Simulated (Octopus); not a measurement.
# LiBr under changes of volume

One of the cells (20.812 Å³/atom); the others are scaled copies at fixed shape and fractional positions:

```xyz
2
Lattice="0.0000 2.7506 2.7506 2.7506 0.0000 2.7506 2.7506 2.7506 0.0000" Properties=species:S:1:pos:R:3 pbc="T T T"
Br    2.7506    2.7506    2.7506
Li    0.0000    0.0000    0.0000
```

| Property | Result |
| --- | --- |
| Program | Octopus 16.4 |
| Functional | PBEsol |
| Potentials or basis | pseudodojo_pbesol (PseudoDojo 0.4, PBEsol) |
| Grid spacing | 0.139 Å |
| k mesh | 8 × 8 × 8 |
| Occupations | fermi-dirac, width 0.05 eV |
| Spin | no spin polarisation |

```tsv
volume (Å³/atom)	energy over the lowest point (meV/atom)	gap on the mesh (eV)
19.563	0.00	5.04
19.979	?	?
20.395	2.79	4.85
20.812	5.94	4.76
21.228	10.31	4.68
21.644	15.59	4.60
22.060	21.67	4.53
```

What does the run at 19.979 Å³/atom give?

Energy over the lowest point 0.52 meV/atom; gap on the mesh 4.94 eV.

Worked out: A Birch-Murnaghan fit of order 3 (a polynomial in V^(-2/3)) to the other rows has its minimum at 19.57 Å³/atom with B0 = V·E''(V) = 27 GPa and B' = 4.2. It gives 0.71 meV/atom at 19.979 Å³/atom, against the run's 0.52. A straight line through the other rows of the gap, of slope -4.26 eV per unit of ln V (its deformation potential), gives 4.94 eV, against the run's 4.94.

Energies are extrapolated to zero smearing.

Spin-orbit coupling on Br is left out.

Time and hardware: 7 timed runs behind this (PBEsol equation of state; inputs of 2 atoms) needed 5.4 to 7.7 min of wall time each (median 6.3 min), on one thread of AMD EPYC 7571. Launch command: `OMP_NUM_THREADS=1 octopus > out.log`. The hosts were shared, so the times are rough.
